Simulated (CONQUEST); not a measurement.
Crystal: GeSe.

```xyz
8
Lattice="3.8200 0.0000 0.0000 0.0000 4.3800 0.0000 0.0000 0.0000 10.7900" Properties=species:S:1:pos:R:3 pbc="T T T"
Se    0.9550    2.2031    1.5969
Se    0.9550    4.3669    6.9919
Se    2.8650    0.0131    3.7981
Se    2.8650    2.1769    9.1931
Ge    0.9550    0.4643    9.4844
Ge    0.9550    1.7257    4.0894
Ge    2.8650    2.6543    6.7006
Ge    2.8650    3.9157    1.3056
```

Base run:

| Property | Result |
| --- | --- |
| Program | CONQUEST 1.3 |
| Functional | PBE |
| Potentials or basis | PseudoDojo NC PBE, DZ, grid cutoff 120 Ha |
| k mesh | 7 × 6 × 3 |
| Occupations | fermi-dirac, width 0.05 eV |
| Spin | no spin polarisation |

Its results: band gap on the k mesh 0.72 eV, direct; pressure 8.4 GPa; largest force 1.343 eV/Å.

Q: After a change of settings the same cell gave: band gap on the k mesh 0.77 eV, direct; pressure 14.2 GPa; largest force 1.919 eV/Å. Which change was it?
A. potentials or basis from PseudoDojo NC PBE, DZ, grid cutoff 120 Ha to PseudoDojo NC PBE, SZP, grid cutoff 120 Ha
B. potentials or basis from PseudoDojo NC PBE, DZ, grid cutoff 120 Ha to PseudoDojo NC PBE, SZ, grid cutoff 120 Ha
C. potentials or basis from PseudoDojo NC PBE, DZ, grid cutoff 120 Ha to PseudoDojo NC PBE, SZP, grid cutoff 120 Ha; k mesh from 7 × 6 × 3 to 5 × 5 × 2
D. potentials or basis from PseudoDojo NC PBE, DZ, grid cutoff 120 Ha to PseudoDojo NC PBE, SZP, grid cutoff 120 Ha; k mesh from 7 × 6 × 3 to 6 × 5 × 2

A: B.

Caveats: the atomic basis is small; an odd mesh through Γ misses points on the zone boundary, where band edges often lie; the basis of atomic orbitals isn't converged, which shifts pressures, moduli and gaps; forces of over 1 eV/Å show positions far from the minimum, so gaps and moduli don't describe the material at rest.

Time and hardware: 8 timed runs behind this (PBE single point) needed 24 s to 2.1 min of wall time each (median 75 s), on one thread of Intel Xeon 6975P-C (Granite Rapids) or Intel Xeon Platinum 8259CL (Skylake/Cascade Lake). Launch command: `Conquest`. The hosts were shared, so the times are rough.
